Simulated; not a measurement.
## Two states of GdAg

```xyz
4
Lattice="3.6404 0.0000 0.0000 0.0000 7.2808 0.0000 0.0000 0.0000 3.6404" Properties=species:S:1:pos:R:3 pbc="T T T"
Ag    0.0000    0.0000    0.0000
Ag    0.0000    3.6404    0.0000
Gd    1.8202    1.8202    1.8202
Gd    1.8202    5.4606    1.8202
```

The numbers come from plane-wave PAW DFT: PBE, with U_eff = 2.75 eV on Gd f (all-electron-ortho-atomic projectors), 420 eV, 7×4×7 Γ-centred k points, fermi-dirac occupations (width 0.0634 eV). Nothing was relaxed.

State A: Gd3 up, Gd4 down (collinear spin). State B: Gd3 up, Gd4 up (collinear spin).

Task: Compare the two self-consistent states.

Result: State B is lower by 7.4 meV an atom at zero smearing.

| state | free energy (meV/atom) | largest moment in a small sphere (μB) | net moment (μB/cell) | gap on mesh (eV) | pressure (GPa) | largest force (eV/Å) |
| --- | --- | --- | --- | --- | --- | --- |
| A | 7.3 | 7.17 | 0.00 | metal | 2.3 | 0.00 |
| B | 0.0 | 7.22 | 15.07 | metal | 2.1 | 0.00 |

Origin: a database entry at a rescaled volume.

Time and hardware: of two timed runs behind this (inputs of 4 atoms), the shorter took 33 s of wall time and the longer 40 s, on one thread (processor not recorded). The program was a development build.
